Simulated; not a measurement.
# Structure relaxation of BaNa2

Theory: DFT PBE, scalar-relativistic, plane waves, PAW.

The start is a database structure of BaNa2, space group P6_3/mmc (No. 194).

Input of the last, converged step (default PAW datasets):

```yaml
crystal:
  lattice:
    - [7.3930018142, 0.0, 0.0]
    - [-3.6965009071, 6.4025273814, 0.0]
    - [0.0, 0.0, 11.999]
  atoms:
    - { symbol: Na, position: [0.0, 0.0, 0.0] }
    - { symbol: Na, position: [0.0, 0.0, 0.5] }
    - { symbol: Na, position: [0.8293, 0.6586, 0.25] }
    - { symbol: Na, position: [0.1707, 0.8293, 0.75] }
    - { symbol: Na, position: [0.3414, 0.1707, 0.25] }
    - { symbol: Na, position: [0.1707, 0.3414, 0.75] }
    - { symbol: Na, position: [0.8293, 0.1707, 0.25] }
    - { symbol: Na, position: [0.6586, 0.8293, 0.75] }
    - { symbol: Ba, position: [0.3333333333, 0.6666666667, 0.062] }
    - { symbol: Ba, position: [0.6666666667, 0.3333333333, 0.562] }
    - { symbol: Ba, position: [0.3333333333, 0.6666666667, 0.438] }
    - { symbol: Ba, position: [0.6666666667, 0.3333333333, 0.938] }
basis:
  ecutwfc: 420
kpoints:
  mp_grid: { grid: [6, 6, 4] }
hamiltonian:
  xc: pbe
scf:
  occupations: { method: gaussian, width: 0.1 }
output:
  forces: true
  stress: true
  eigenvalues: true
relax:
  adjacent_minimum: "off"
  f_tol: 0.01
  max_steps: 80
  cell: { stress_tol: 0.05 }
```

Launched as:

```bash
dft run input.yaml --threads 1 --pin off --max-ram 2560MiB --backend cpu --events-out ev --progress --plain --runs-dir out
```

Time: 4.6 min on 1 thread of Arm Neoverse V1, with other jobs on the host, peak memory 0.98 GiB.

The program printed at the end:

```
SCF converged after 6 iterations
Free energy (F): -35689.777094 eV
Harris-Foulkes:  -35689.777094 eV  (|F-HF|=2.18e-11)
Internal energy: -35689.730420 eV  (E = F + TS)
E sigma→0 (E₀):  -35689.753757 eV
Entropy (-TS):   -0.046674 eV (-3.890 meV/atom)
Fermi energy:    3.691218 eV
--- Per-component energies (eV) ---
  E_band       = -2206.010216
  E_kinetic    = 1626.515729
  E_local      = -13270.358792  (includes V_loc(G=0)·N_el)
  E_nonlocal   = 1149.080457
  E_hartree    = 4839.570404
  E_xc         = -972.791057
  E_vxc        = -928.312269  (∫ρ·V_xc dr)
  E_paw        = -23008.328730  (= ΣΔE_a)
  E_vpaw       = -462.075475  (= ΣTr[D̂ρ^β])
  E_aug_tail   = -0.000236  (compensation charges beyond the density's cutoff)
  E_ewald      = -6053.418194
  E_smearing   = -0.046674  (= −TS)
  E_closure    = 0.000000  (closes the sum)
  Σ components = -35689.777094   (vs F -35689.777094, Δ=0.00e0)
--- Forces (eV/Å), atoms counted from 1 ---
  atom   1  Na     0.00000000     0.00000000     0.00000000
  atom   2  Na     0.00000000     0.00000000     0.00000000
  atom   3  Na     0.00000000    -0.00237398     0.00000000
  atom   4  Na     0.00205593    -0.00118699     0.00000000
  atom   5  Na     0.00205593     0.00118699     0.00000000
  atom   6  Na     0.00000000     0.00237398     0.00000000
  atom   7  Na    -0.00205593     0.00118699     0.00000000
  atom   8  Na    -0.00205593    -0.00118699     0.00000000
  atom   9  Ba     0.00000000     0.00000000    -0.00177514
  atom  10  Ba     0.00000000     0.00000000    -0.00177514
  atom  11  Ba     0.00000000     0.00000000     0.00177514
  atom  12  Ba     0.00000000     0.00000000     0.00177514
  max |Σ_I F_I| component: 1.16e-18 eV/Å
--- Stress (GPa, compression-positive) ---
        0.014939       0.000000       0.000000
        0.000000       0.014939       0.000000
        0.000000       0.000000       0.009308
  P = ⅓ Tr σ = 0.0131 GPa (0.131 kbar)
--- Relaxed structure (3 steps of the walk, 3 accepted, 1 SCFs on fresh bases) ---
  F+E_penalty+E_count = -35689.77709420 eV   max|allowed force component| = 2.374e-3 eV/Å   (the final SCF, on the basis selected at the relaxed cell)
  cell:  # Å, volume = 546.9164 Å³
    - [7.300182, 0.0, 0.000000]
    - [-3.650091, 6.322143, 0.000000]
    - [0.000000, 0.000000, 11.850126]
  atoms:
    - { symbol: Na, position: [0.000000, 0.000000, 0.000000] }
    - { symbol: Na, position: [0.000000, 0.000000, 0.5] }
    - { symbol: Na, position: [0.830955, 0.661910, 0.25] }
    - { symbol: Na, position: [0.169045, 0.830955, 0.750000] }
    - { symbol: Na, position: [0.338090, 0.169045, 0.25] }
    - { symbol: Na, position: [0.169045, 0.338090, 0.750000] }
    - { symbol: Na, position: [0.830955, 0.169045, 0.25] }
    - { symbol: Na, position: [0.661910, 0.830955, 0.750000] }
    - { symbol: Ba, position: [0.333333, 0.666667, 0.061337] }
    - { symbol: Ba, position: [0.666667, 0.333333, 0.561337] }
    - { symbol: Ba, position: [0.333333, 0.666667, 0.438663] }
    - { symbol: Ba, position: [0.666667, 0.333333, 0.938663] }
```

Absolute energies hang on the potentials; compare differences alone.

The result has space group P6_3/mmc (No. 194). Around Na on Wyckoff site a (2 atoms of the primitive cell) lie 6 Na at 3.65 Å and 6 Ba at 4.28 Å; Na on Wyckoff site h (6 atoms of the primitive cell) is coordinated by 6 Na at 3.60–3.70 Å and 6 Ba at 4.23–4.28 Å; Ba is coordinated by 12 Na at 4.23–4.28 Å and 4 Ba at 4.46–4.47 Å.

Against the elements it lies at -0.02 eV/atom. Formation energies are uncorrected and refer to the elements' standard structures at the same level.

The k mesh leaves about 4 meV/atom of noise in metals.

A structure relaxed within its symmetry needn't be a true minimum.